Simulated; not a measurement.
A plane-wave DFT run (scalar-relativistic PAW potentials unless the input names others): input and command.

```yaml
crystal:
  lattice:
    - [3.9219421329, 0.0, 0.0]
    - [0.0, 3.9219421329, 0.0]
    - [0.0, 0.0, 6.3509106976]
  atoms:
    - { symbol: Cu, position: [0.5, 0.5, 0.0] }
    - { symbol: Cu, position: [0.0, 0.0, 0.0] }
    - { symbol: I, position: [0.5, 0.0, 0.272169385] }
    - { symbol: I, position: [0.0, 0.5, 0.727830615] }
basis:
  ecutwfc: 420
kpoints:
  mp_grid: { grid: [1, 1, 1] }
hamiltonian:
  xc: pbesol
scf:
  occupations: { method: gaussian, width: 0.02 }
  max_iter: 100
output:
  forces: true
  eigenvalues: true
  stress: true
```

```bash
dft run input.yaml --threads 1 --pin off --max-ram 2560MiB --backend cpu --events-out ev --progress --plain --runs-dir out
```

Abridged log:
```
Basis set: ecut = 420 eV, 1909 PW (Γ), exchange–correlation on 54×54×90 points (8 copies of the dense FFT grid, shifted against one another)
Bands: 44, of which v1, the nominal top of the filled ones, is band 36 counted from 1 (35 counted from 0)
Symmetry: 16 space group operations
k-points: 1
SCF iter   1: F=—  HF=-28033.504087 eV  |F-HF|=—  |Δ(HF+E_count)|=         —  Δρ=2.88e-2  dr2=1.64e0  ethr=1.77e-3  ⟨swp⟩=6.0  Hψ=172  notcnv=0
SCF iter   2: F=—  HF=-28033.246935 eV  |F-HF|=—  |Δ(HF+E_count)|=   2.57e-1  Δρ=2.12e-2  dr2=4.38e-1  ethr=1.77e-3  ⟨swp⟩=3.0  Hψ=73  notcnv=0  defer=2
SCF iter   3: F=—  HF=-28033.220259 eV  |F-HF|=—  |Δ(HF+E_count)|=   2.67e-2  Δρ=2.05e-2  dr2=3.25e-1  ethr=6.08e-4  ⟨swp⟩=2.0  Hψ=82  notcnv=0
automatic band count: iteration 3 solves 42 bands in place of 44: the levels show a gap, and the empty bands left out lie too high to hold charge; the band table lists the bands solved (type scf.n_extra_bands for more)
SCF iter   4: F=—  HF=-28033.146552 eV  |F-HF|=—  |Δ(HF+E_count)|=   7.37e-2  Δρ=4.69e-3  dr2=2.70e-2  ethr=4.51e-4  ⟨swp⟩=3.0  Hψ=71  notcnv=0  defer=1
SCF iter   5: F=—  HF=-28033.151496 eV  |F-HF|=—  |Δ(HF+E_count)|=   4.94e-3  Δρ=1.10e-3  dr2=2.34e-3  ethr=3.75e-5  ⟨swp⟩=2.0  Hψ=64  notcnv=0
automatic band count: iteration 5 solves 41 bands in place of 42: the levels show a gap, and the empty bands left out lie too high to hold charge; the band table lists the bands solved (type scf.n_extra_bands for more)
SCF iter   6: F=—  HF=-28033.152891 eV  |F-HF|=—  |Δ(HF+E_count)|=   1.39e-3  Δρ=5.26e-4  dr2=2.22e-4  ethr=3.25e-6  ⟨swp⟩=2.0  Hψ=64  notcnv=0
SCF iter   7: F=—  HF=-28033.153181 eV  |F-HF|=—  |Δ(HF+E_count)|=   2.90e-4  Δρ=7.71e-5  dr2=1.40e-5  ethr=3.08e-7  ⟨swp⟩=2.0  Hψ=62  notcnv=0
SCF iter   8: F=—  HF=-28033.153126 eV  |F-HF|=—  |Δ(HF+E_count)|=   5.45e-5  Δρ=6.83e-5  dr2=4.33e-6  ethr=1.94e-8  ⟨swp⟩=2.0  Hψ=59  notcnv=0
SCF iter   9: F=—  HF=-28033.153131 eV  |F-HF|=—  |Δ(HF+E_count)|=   4.97e-6  Δρ=1.54e-5  dr2=1.93e-7  ethr=6.01e-9  ⟨swp⟩=2.0  Hψ=59  notcnv=0
SCF iter  10: F=-28033.153132 eV  HF=-28033.153132 eV  |F-HF|=4.62e-8  |Δ(HF+E_count)|=   3.51e-7  Δρ=6.74e-6  dr2=4.05e-8  ethr=1.39e-10  ⟨swp⟩=5.0  Hψ=170  notcnv=0
SCF 1 converged in 10 iterations: F = -28033.153132 eV  dr2 = 4.05e-8
SCF converged after 10 iterations
Free energy (F): -28033.153132 eV
Harris-Foulkes:  -28033.153132 eV  (|F-HF|=4.62e-8)
Internal energy: -28033.153132 eV  (E = F + TS)
E sigma→0 (E₀):  -28033.153132 eV
Fermi energy:    10.845070 eV
--- Forces (eV/Å), atoms counted from 1 ---
  atom   1  Cu     0.00000000     0.00000000     0.00000000
  atom   2  Cu     0.00000000     0.00000000     0.00000000
  atom   3  I      0.00000000     0.00000000     1.44133133
  atom   4  I      0.00000000     0.00000000    -1.44133133
--- Stress (GPa, compression-positive) ---
       25.596257       0.000000       0.000000
        0.000000      25.596257       0.000000
        0.000000       0.000000      19.933690
  P = ⅓ Tr σ = 23.7087 GPa (237.087 kbar)
```

Problem. What should be changed?

Solution. The fault is one k-point for a small cell (kpoints.mp_grid.grid: [8, 8, 4] → [1, 1, 1], the first being the value of the sound run). Setting it back cures it. The run converged all the same, with an energy at zero smearing 2.4 eV/atom above the reference's, pressure 23.71 GPa, largest force 1.441 eV/Å, gap on the mesh 1.40 eV, so convergence alone doesn't show that an input is right. A reference run on usual settings, whose relaxation ended at this geometry, converged, and the end of its own relaxation has pressure 1.34 GPa, largest force 0.002 eV/Å, gap on the mesh 1.49 eV (its cell was held, or driven to that pressure on purpose).

The run took 0.79 s on 1 thread of Arm Neoverse V2, on a shared host, peak memory 0.28 GiB.